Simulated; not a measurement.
SrFeO3:

```
CELL_PARAMETERS angstrom
3.82881 0.00000 0.00000
0.00000 3.82881 0.00000
0.00000 0.00000 3.82881
ATOMIC_POSITIONS crystal
Sr 0.00000 0.00000 0.00000
Fe 0.50000 0.50000 0.50000
O 0.50000 0.50000 0.00000
O 0.50000 0.00000 0.50000
O 0.00000 0.50000 0.50000
```

The cell is a database's computed one.

Base run:

```yaml
Program: an electronic-structure code
Functional: r2SCAN
Potentials_or_basis: all-electron LAPW, scalar-relativistic
Cutoff: 416 eV (chosen from the basis error)
Basis_error_allowed: 0.002 eV/atom
k_mesh: 7 × 7 × 7
Occupations: fermi-dirac, width 0.05 eV
Spin: collinear spin, ferromagnetic start
Starting_moments: "[0.0, 3.0, 0.0, 0.0, 0.0] μB"
```

Its results: pressure -0.2 GPa; net moment 3.91 μB per cell; site moments Sr +0.00; Fe +3.37; O +0.14 μB.

**Question.** The run is repeated on the same cell with these changes: functional from r2SCAN to PBEsol. What comes out?

**Answer.** Pressure -6.2 GPa; net moment 3.34 μB per cell; site moments Sr +0.01; Fe +2.73; O +0.15 μB.

Caveats: a cell with one magnetic atom can't hold antiferromagnetic order, which such compounds often take.

Wall-clock times with 5 atoms in the input: PBEsol band structure, 23 s; r2SCAN band structure, 32 s. They ran on 4 threads of Arm Neoverse V2. Each time covers all that its run computed. The hosts were shared, and the program was a development build.
